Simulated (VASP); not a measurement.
# AlP in VASP: further runs

The runs below take AlP through single point, with PBE+D3(BJ).

All numbers are computed with VASP 6.6.1; they aren't measurements. Logs are shortened: lines on timing, memory, paths and dates and some standing lists are left out, and cuts for length are marked.

**Experimental background.**

A printed reference work, data compilation reports, for a bulk crystal of AlP at 4.2 K: band gap 2.505 eV (indirect).

The results are compared with them further down.

### 1 The cell of the first run

Symmetry: F-43m, No. 216, cubic system. Conventional cell: a = 5.451 Å, b = 5.451 Å, c = 5.451 Å, α = 90.00°, β = 90.00°, γ = 90.00°. Al (site symmetry -43m) has 4 P at 2.36 Å within 3.1 Å. P (site symmetry -43m) has 4 Al at 2.36 Å within 3.1 Å.

### 2 Single point, PBE+D3(BJ)

INCAR reads:

```
SYSTEM = AlP
PREC = Accurate
ENCUT = 500
EDIFF = 1E-6
ISMEAR = 0
SIGMA = 0.01
LREAL = .False.
LASPH = .True.
NELM = 120
ALGO = Normal
ISIF = 2
LWAVE = .False.
LCHARG = .False.
GGA = PE
IVDW = 12
NBANDS = 11
GGA_COMPAT = .False.
```

KPOINTS reads:

```
Automatic mesh
0
Gamma
  6 6 6
  0 0 0
```

POSCAR reads:

```
AlP
1.0
    0.0000000000      2.7255000000      2.7255000000
    2.7255000000      0.0000000000      2.7255000000
    2.7255000000      2.7255000000      0.0000000000
Al P
1 1
Direct
    0.0000000000      0.0000000000      0.0000000000
    0.2500000000      0.2500000000      0.2500000000
```

Potentials or basis: VASP PAW PBE potentials, release 64 (Al, P).

Run with:

```sh
$ cat potpaw_PBE.64/Al/POTCAR potpaw_PBE.64/P/POTCAR > POTCAR
$ mpirun -np 1 vasp_std > vasp.out
```

OUTCAR:

```text
SYSTEM = AlP
   PREC = Accurate
   ENCUT = 500
   EDIFF = 1E-6
   ISMEAR = 0
   LREAL = .False.
   LASPH = .True.
   NELM = 120
   ISIF = 2
   GGA = PE
   IVDW = 12
 IVDW          = 12

 ion  position               nearest neighbor table
   1  0.000  0.000  0.000-   2 2.36   2 2.36   2 2.36   2 2.36
   2  0.250  0.250  0.250-   1 2.36   1 2.36   1 2.36   1 2.36

  LATTYP: Found a face centered cubic cell.
 ALAT       =     5.4510000000

  Lattice vectors:

 A1 = (   0.0000000000,   2.7255000000,   2.7255000000)
 A2 = (   2.7255000000,   0.0000000000,   2.7255000000)
 A3 = (   2.7255000000,   2.7255000000,   0.0000000000)

Analysis of symmetry for initial positions (statically):
=====================================================================
 Subroutine PRICEL returns:
 Original cell was already a primitive cell.

 Routine SETGRP: Setting up the symmetry group for a
 face centered cubic supercell.

 Subroutine GETGRP returns: Found 24 space group operations
 (whereof 24 operations were pure point group operations)
 out of a pool of 48 trial point group operations.

The static configuration has the point symmetry T_d .

Analysis of symmetry for dynamics (positions and initial velocities):
=====================================================================
 Subroutine PRICEL returns:
 Original cell was already a primitive cell.

 Routine SETGRP: Setting up the symmetry group for a
 face centered cubic supercell.

 Subroutine GETGRP returns: Found 24 space group operations
 (whereof 24 operations were pure point group operations)
 out of a pool of 48 trial point group operations.

The dynamic configuration has the point symmetry T_d .

 Subroutine INISYM returns: Found 24 space group operations
 (whereof 24 operations are pure point group operations),
 and found     1 'primitive' translations

----------------------------------------------------------------------------------------

                                     Primitive cell

  volume of cell :      40.4919

  direct lattice vectors                    reciprocal lattice vectors
     0.000000000  2.725500000  2.725500000    -0.183452578  0.183452578  0.183452578
     2.725500000  0.000000000  2.725500000     0.183452578 -0.183452578  0.183452578
     2.725500000  2.725500000  0.000000000     0.183452578  0.183452578 -0.183452578

  length of vectors
     3.854439064  3.854439064  3.854439064     0.317749185  0.317749185  0.317749185

[... 77 lines left out ...]
   ISIF   =      2    stress and relaxation
   ISYM   =      2    0-nonsym 1-usesym 2-fastsym
   POTIM  = 0.5000    time-step for ionic-motion
   TEBEG  =    0.0;   TEEND  =   0.0 temperature during run
   PSTRESS=    0.0 pullay stress
   NELECT =       8.0000    total number of electrons
   NUPDOWN=      -1.0000    fix difference up-down
   EMIN   =  10.00;   EMAX   =-10.00  energy-range for DOS
   EFERMI =   0.00;   METHOD = LEGACY
   ISMEAR =     0;   SIGMA  =   0.01  broadening in eV -4-tet -1-fermi 0-gaus
   EFERMI_NEDOS =   21; number of points for ismear=-14 and -15
   IALGO  =     38    algorithm
   IMIX   =      4    mixing-type and parameters
     AMIX     =   0.40;   BMIX     =  1.00
     AMIX_MAG =   1.60;   BMIX_MAG =  1.00
  volume/ion in A,a.u.               =      20.25       136.63
  Fermi-wavevector in a.u.,A,eV,Ry     =   0.953488  1.801831 12.369596  0.909140
  Thomas-Fermi vector in A             =   2.082148
   LORBIT       =      0    0 simple, 1 ext, 2 COOP (PROOUT), +10 PAW based schemes
   GGA     = PE    functional components
   LHFCALC =     F    Hartree Fock is set to
   AEXX    =    0.0000 exact exchange contribution
   IVDW    =    12    specifies the selected vdW correction
   LEPSILON=     F    determine dielectric tensor
   LRPA    =     F    only Hartree local field effects (RPA)
 non-spin polarized calculation
 Gauss-broadening in eV      SIGMA  =   0.01
  energy-cutoff  :      500.00
  volume of cell :       40.49
 maximum number of plane-waves:      1056
   NGX = 13   NGY = 13   NGZ = 13

 number of electron       8.0000000 magnetization

 Free energy of the ion-electron system (eV)
  ---------------------------------------------------
  ext. energy  EPLUGINS =         0.00000000
  ---------------------------------------------------
  free energy    TOTEN  =       -10.35906956 eV

  energy without entropy =      -10.35906956  energy(sigma->0) =      -10.35906956

 E-fermi :   4.7547     XC(G=0):  -9.2262

 val. band max:        4.6303397232   @ k =   0.0000   0.0000   0.0000
 cond. band min:       6.1969735461   @ k =   0.5000   0.5000   0.0000
 fundamental gap:      1.5666338229
 Fermi energy:         4.7546711008

 k-point     1 :       0.0000    0.0000    0.0000
  band No.  band energies     occupation
      1      -6.9041      2.00000
      2       4.6303      2.00000
      3       4.6303      2.00000
      4       4.6303      2.00000
      5       7.9780      0.00000
      6       9.1960      0.00000
      7       9.1960      0.00000
      8       9.1960      0.00000
      9      13.4683      0.00000
     10      13.4683      0.00000
     11      14.9538      0.00000
[... 197 lines left out ...]
 k-point    16 :      -0.3333    0.5000    0.1667
  band No.  band energies     occupation
      1      -4.5059      2.00000
      2      -0.4267      2.00000
      3       1.7060      2.00000
      4       1.9487      2.00000
      5       7.9449      0.00000
      6       8.9488      0.00000
      7      12.3067      0.00000
      8      12.6566      0.00000
      9      15.9244      0.00000
     10      16.6127      0.00000
     11      17.9516      0.00000

------------------------ aborting loop because EDIFF is reached ----------------------------------------

 Edisp (eV)   -0.61947

 E8    (eV) :    -0.2564

  FORCE on cell =-STRESS in cart. coord.  units (eV):
  Direction    XX          YY          ZZ          XY          YZ          ZX
  --------------------------------------------------------------------------------------
  -------------------------------------------------------------------------------------
  Total       0.00124     0.00124     0.00124    -0.00000     0.00000    -0.00000
  in kB       0.04892     0.04892     0.04892    -0.00000     0.00000    -0.00000
  external pressure =        0.05 kB  Pullay stress =        0.00 kB

 VOLUME and BASIS-vectors are now :
 -----------------------------------------------------------------------------
  energy-cutoff  :      500.00
  volume of cell :       40.49
      direct lattice vectors                 reciprocal lattice vectors
     0.000000000  2.725500000  2.725500000    -0.183452578  0.183452578  0.183452578
     2.725500000  0.000000000  2.725500000     0.183452578 -0.183452578  0.183452578
     2.725500000  2.725500000  0.000000000     0.183452578  0.183452578 -0.183452578

 POSITION                                       TOTAL-FORCE (eV/Angst)
 -----------------------------------------------------------------------------------
      0.00000      0.00000      0.00000         0.000000      0.000000      0.000000
      1.36275      1.36275      1.36275        -0.000000     -0.000000     -0.000000
 -----------------------------------------------------------------------------------
    total drift:                               -0.000000     -0.000000     -0.000000

  FREE ENERGIE OF THE ION-ELECTRON SYSTEM (eV)
  ---------------------------------------------------
  free  energy   TOTEN  =       -10.9785357005 eV

  energy  without entropy=      -10.9785357005  energy(sigma->0) =      -10.97853570
```

OSZICAR:

```text
N       E                     dE             d eps       ncg     rms          rms(c)
DAV:   1     0.129134180737E+02    0.12913E+02   -0.29800E+03   352   0.535E+02
DAV:   2    -0.983733236265E+01   -0.22751E+02   -0.21105E+02   451   0.902E+01
DAV:   3    -0.107059263010E+02   -0.86859E+00   -0.86719E+00   439   0.177E+01
DAV:   4    -0.107140718495E+02   -0.81455E-02   -0.81449E-02   441   0.208E+00
DAV:   5    -0.107142115444E+02   -0.13969E-03   -0.13969E-03   457   0.252E-01    0.455E+00
DAV:   6    -0.104029041847E+02    0.31131E+00   -0.61744E-01   388   0.292E+00    0.290E+00
DAV:   7    -0.103584947733E+02    0.44409E-01   -0.22361E-01   409   0.192E+00    0.146E+00
DAV:   8    -0.103589845412E+02   -0.48977E-03   -0.15384E-02   403   0.608E-01    0.231E-01
DAV:   9    -0.103589075287E+02    0.77012E-04   -0.71127E-04   437   0.149E-01    0.944E-02
DAV:  10    -0.103590650746E+02   -0.15755E-03   -0.23353E-04   391   0.808E-02    0.109E-02
DAV:  11    -0.103590689155E+02   -0.38410E-05   -0.23539E-05   440   0.220E-02    0.105E-02
DAV:  12    -0.103590695561E+02   -0.64056E-06   -0.13745E-06   400   0.668E-03
   1 F= -.10978536E+02 E0= -.10978536E+02  d E =-.574599E-71
```

stdout:

```text
POSCAR found type information on POSCAR AlP
 POSCAR found :  2 types and       2 ions
 scaLAPACK will be used
 LDA part: xc-table for (Slater+PW92), standard interpolation
 POSCAR, INCAR and KPOINTS ok, starting setup
 FFT: planning ... GRIDC
 FFT: planning ... GRID_SOFT
 FFT: planning ... GRID
 WAVECAR not read
 entering main loop
```

Wall time 6.1 s (1 thread of Intel Xeon Platinum 8488C (Sapphire Rapids), shared host); peak memory 0.15 GiB.

Results:

| Quantity | Value |
| --- | --- |
| Free energy | -10.9785 eV |
| Pressure | 0.0 GPa |
| Band gap on the k mesh | 1.57 eV, indirect (least direct gap 3.35 eV) |
| Dispersion energy per atom | -0.310 eV |

Levels at points of the mesh, in eV from the valence-band top:
```csv
k point,band 1,band 2,band 3,band 4,band 5,band 6,band 7,band 8
"(0.00, 0.00, 0.00)",-11.53,0.00,0.00,0.00,3.35,4.57,4.57,4.57
"(0.50, 0.00, 0.00)",-9.84,-5.55,-0.77,-0.77,2.83,4.82,4.82,8.29
"(0.50, 0.50, 0.00)",-9.17,-5.33,-2.11,-2.11,1.57,2.46,11.11,11.11
```

Caveat: three body term missing.

### 3 Single point, PBE+D3(BJ)

INCAR reads:

```
SYSTEM = AlP
PREC = Accurate
ENCUT = 500
EDIFF = 1E-6
ISMEAR = 0
SIGMA = 0.01
LREAL = .FALSE.
LASPH = .TRUE.
NELM = 120
ALGO = Normal
ISIF = 2
LWAVE = .FALSE.
LCHARG = .FALSE.
GGA = PE
IVDW = 12
NBANDS = 11
GGA_COMPAT = .FALSE.
```

KPOINTS reads:

```
regular mesh
0
G
  6 6 6
  0 0 0
```

Edit POSCAR of step 2 so:

```diff
@@ -9,2 +9,2 @@
     0.0000000000      0.0000000000      0.0000000000
-    0.2500000000      0.2500000000      0.2500000000
+    0.2454136856      0.2545863144      0.2545863144
```

Potentials or basis: VASP PAW PBE potentials, release 64 (Al, P).

Run with:

```sh
$ cat potpaw_PBE.64/Al/POTCAR potpaw_PBE.64/P/POTCAR > POTCAR
$ mpirun -np 1 vasp_std > vasp.out
```

It took 12 s on 1 thread of Intel Xeon Platinum 8488C (Sapphire Rapids), shared host; peak memory 0.16 GiB.

It converged, with:

```yaml
Free_energy: -10.9753 eV
Pressure: 0.0 GPa
Largest_force: 0.259 eV/Å
Band_gap_on_the_k_mesh: 1.50 eV, indirect (least direct gap 3.28 eV)
Dispersion_energy_per_atom: -0.310 eV
```

Forces in eV/Å, atoms in the order of the input:
```
Al   0.259  0.000  0.000
P   -0.259  0.000  0.000
```

Stress tensor (GPa, compression positive):
```
 0.00  0.00  0.00
 0.00  0.04 -0.88
 0.00 -0.88  0.04
```

Levels at points of the mesh, in eV from the valence-band top:
```csv
k point,band 2,band 3,band 4,band 5,band 6,band 7
"(0.00, 0.00, 0.00)",-0.14,-0.07,0.00,3.28,4.47,4.50
"(0.50, 0.00, 0.00)",-5.58,-0.89,-0.80,2.75,4.68,4.78
"(0.00, 0.50, 0.00)",-5.66,-0.87,-0.78,2.77,4.72,4.82
"(0.50, 0.50, 0.00)",-5.40,-2.18,-2.18,1.50,2.39,11.05
"(0.00, 0.50, 0.50)",-5.39,-2.22,-2.15,1.50,2.40,11.03
```

Caveat: three body term missing.

### 4 Single point, PBE+D3(BJ)

INCAR reads:

```
SYSTEM = AlP
ALGO = Normal
EDIFF = 1E-6
ENCUT = 500
GGA = PE
GGA_COMPAT = .False.
ISIF = 2
ISMEAR = 0
IVDW = 12
LASPH = .True.
LCHARG = .True.
LELF = .True.
LREAL = .False.
LVHAR = .True.
LWAVE = .False.
NBANDS = 11
NELM = 120
PREC = Accurate
SIGMA = 0.01
```

KPOINTS reads:

```
k-points
0
Gamma
  6 6 6
  0 0 0
```

Edit POSCAR of step 3 so:

```diff
@@ -9,2 +9,2 @@
     0.0000000000      0.0000000000      0.0000000000
-    0.2454136856      0.2545863144      0.2545863144
+    0.2408273711      0.2591726289      0.2591726289
```

Run with:

```sh
$ cat potpaw_PBE.64/Al/POTCAR potpaw_PBE.64/P/POTCAR > POTCAR
$ mpirun -np 1 vasp_std > vasp.out
```

Wall time 15 s (1 thread of Intel Xeon Platinum 8488C (Sapphire Rapids), shared host); peak memory 0.16 GiB.

Results (log left out):

```yaml
Free_energy: -10.9656 eV
Pressure: 0.1 GPa
Largest_force: 0.517 eV/Å
Band_gap_on_the_k_mesh: 1.42 eV, indirect (least direct gap 3.21 eV)
Dispersion_energy_per_atom: -0.310 eV
```

Forces in eV/Å, atoms in the order of the input:
```
Al   0.517  0.000  0.000
P   -0.517  0.000  0.000
```

Stress tensor (GPa, compression positive):
```
 0.00  0.00  0.00
 0.00  0.14 -1.75
 0.00 -1.75  0.14
```

Levels at points of the mesh, in eV from the valence-band top:
```tsv
k point	band 1	band 2	band 3	band 4	band 5	band 6	band 7	band 8
(0.00, 0.00, 0.00)	-11.67	-0.28	-0.13	0.00	3.21	4.39	4.43	4.49
(0.50, 0.00, 0.00)	-10.00	-5.61	-1.02	-0.83	2.68	4.54	4.75	8.13
(0.00, 0.50, 0.00)	-9.96	-5.76	-0.96	-0.79	2.72	4.61	4.83	8.16
(0.50, 0.50, 0.00)	-9.31	-5.46	-2.24	-2.24	1.43	2.33	10.98	10.99
(0.00, 0.50, 0.50)	-9.31	-5.46	-2.32	-2.18	1.42	2.34	10.96	11.00
```

Caveat: three body term missing. A k mesh can miss the band edges.

### 5 Comparison with measurements

Step 2. Against the measured gap of AlP, 2.505 eV (indirect; 4.2 K; a printed reference work, data compilation), the calculated 1.57 eV is off by -0.94 eV. The value is that of PBE+D3(BJ) on a finite k mesh, which can miss the band edges, without temperature or zero-point motion. Semilocal functionals fall short of measured gaps as a rule.
